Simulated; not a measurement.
## NaCa2Si3HO9: which input changes reach the field gradients?

Cell: an entry of the Crystallography Open Database (COD), its atoms then relaxed with PBE in this cell.

```cif
data_NaCa2Si3HO9
_symmetry_space_group_name_H-M 'P-1'
_symmetry_Int_Tables_number 2
_cell_length_a 7.0250
_cell_length_b 7.0400
_cell_length_c 7.9880
_cell_angle_alpha 102.470
_cell_angle_beta 95.180
_cell_angle_gamma 90.520
loop_
_atom_site_label
_atom_site_type_symbol
_atom_site_symmetry_multiplicity
_atom_site_Wyckoff_symbol
_atom_site_fract_x
_atom_site_fract_y
_atom_site_fract_z
Na Na 2 i 0.6566 0.7438 0.4470
Ca3 Ca 2 i 0.8572 0.4053 0.1447
Ca5 Ca 2 i 0.8594 0.9160 0.1529
Si7 Si 2 i 0.6626 0.5985 0.7806
Si9 Si 2 i 0.6537 0.0473 0.7849
Si11 Si 2 i 0.8556 0.2644 0.5479
H H 2 i 0.4673 0.3595 0.8364
O15 O 2 i 0.8759 0.2123 0.3443
O17 O 2 i 0.0550 0.2967 0.6706
O19 O 2 i 0.4582 0.5041 0.8149
O21 O 2 i 0.4560 0.1562 0.8220
O23 O 2 i 0.8279 0.6125 0.9363
O25 O 2 i 0.8235 0.1042 0.9399
O27 O 2 i 0.7256 0.4658 0.5968
O29 O 2 i 0.7243 0.0885 0.6010
O31 O 2 i 0.6099 0.8091 0.7353
```

One atom of each set is listed.

Reference run. All values are calculated (DFT, PBE, plane waves and PAW, scalar-relativistic, 420 eV cutoff, Γ-centred 3×3×3 k-points, Fermi–Dirac smearing 0.02 eV), not measured.

It gives V_zz (10²¹ V/m²) O31 9.06 (η 0.21), Si11 -3.88 (η 0.84), Ca3 1.43 (η 0.43), among others. Each of these runs changes the input as listed (caps on SCF iterations aside):

A. hamiltonian.xc: pbe → pbesol; scf.occupations.width: 0.02 → not typed; scf.occupations.method: fermi_dirac → tetrahedron
B. kpoints.mp_grid.grid: [3, 3, 3] → [0, 3, 3]

**Question.** How does each run end, and how far do the gradients move?

**Answer.** 

```json
{"run": "A", "O31 V_zz (η)": "8.87 (0.21)", "Si11 V_zz (η)": "-3.85 (0.84)", "Ca3 V_zz (η)": "1.38 (0.42)", "largest change of a gradient tensor, all atoms": "0.33", "note": "converged; another functional"}
{"run": "B", "O31 V_zz (η)": "–", "Si11 V_zz (η)": "–", "Ca3 V_zz (η)": "–", "largest change of a gradient tensor, all atoms": "–", "note": "refused: invalid value for `kpoints.mp_grid.grid`: each dimension must be in 1..=255"}
```

Run A moves a gradient tensor by up to 0.33, on O19 (V_zz from 7.70 to 7.41); against its own size the tensor moves most on Na among sites above 0.3 (by 0.07, V_zz from -0.86 to -0.80). Run B holds a mesh with a zero.

In run A the shift comes from hamiltonian.xc: the other keys steer the path to self-consistency or leave the density as it is (the gap is far wider than the smearing).
